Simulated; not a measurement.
**Trial inputs on TlBr**

The reference input for the program (plane-wave DFT with PAW):

```yaml
crystal:
  lattice:
    - [0.0, 3.3420417635, 3.3420417635]
    - [3.3420417635, 0.0, 3.3420417635]
    - [3.3420417635, 3.3420417635, 0.0]
  atoms:
    - { symbol: Tl, position: [0.0, 0.0, 0.0] }
    - { symbol: Br, position: [0.5, 0.5, 0.5] }
basis:
  ecutwfc: 420
kpoints:
  mp_grid: { grid: [4, 4, 4] }
hamiltonian:
  xc: pbe
scf:
  occupations: { method: gaussian, width: 0.1 }
output:
  forces: true
  stress: true
  eigenvalues: true
```

Command:

```bash
dft run input.yaml --threads 1 --pin off --max-ram 1331MiB --backend cpu --events-out ev --progress --plain --runs-dir out
```

The run converges in 8 SCF iterations on 8 irreducible k-points: pressure 0.76 GPa, gap on the sampled k-points 2.17 eV.

Settings here are deliberately varied, not converged. Each trial's input is given as a difference from the reference's; energies are extrapolated to zero smearing where there is one, and pressure is positive in compression. Charged cells sit in a uniform background, and their pressures hang on that convention.

Trial 1:

```diff
+total_charge: 12
 hamiltonian:
-  xc: pbe
+  xc: revpbe
 scf:
+  eigensolver: { real_solve: false }
+  convergence: { dr2_threshold: "1e-11 eV" }
+  max_iter: 76
```

The run converges in 32 SCF iterations on 8 irreducible k-points: pressure -106 GPa (with the neutralising background of the charged cell), no gap.

Trial 2:

```diff
 basis:
-  ecutwfc: 420
+  ecutwfc: 30
 scf:
+  eigensolver: { kind: davidson }
+  convergence: { dr2_threshold: "1e-6 eV" }
+  max_iter: 94
+relax:
+  adjacent_minimum: "off"
+  f_tol: 0.005
+  max_steps: 10
```

The relaxation ends after 1 step and 15 SCF iterations, 0.00 meV per atom in free energy under its start, at 37.33 Å³/atom: energy 227 eV per atom above the reference, pressure -317 GPa (unreliable at so low a cutoff), no gap. It warns that the cutoff lies under the recommended one, 420 eV for these potentials; that the SCF threshold is loose for the forces; that the SCF threshold is loose for the stress.

Trial 3:

```diff
 kpoints:
-  mp_grid: { grid: [4, 4, 4] }
+  mp_grid: { grid: [2, 2, 2], shift: [0.5, 0.5, 0] }
```

The run converges in 7 SCF iterations on 3 irreducible k-points: energy 59.9 meV per atom above the reference, pressure 1.68 GPa, gap on the sampled k-points 3.31 eV. It warns that the mesh lowers the symmetry.

Trial 4:

```diff
+total_charge: -1
 kpoints:
-  mp_grid: { grid: [4, 4, 4] }
+  mp_grid: { grid: [6, 6, 6] }
 hamiltonian:
-  xc: pbe
+  xc: lda
```

The run converges in 9 SCF iterations on 16 irreducible k-points: pressure -1.75 GPa (with the neutralising background of the charged cell), no gap.

Wall-clock times with 2 atoms in the input: PBE relaxation, 1.4 s; PBE single point (2 runs), 1.9 to 2.4 s each; LDA single point, 4.2 s; revPBE single point, 7 s. They ran on one thread (processor not recorded). Each time covers all that its run computed. The program was a development build.
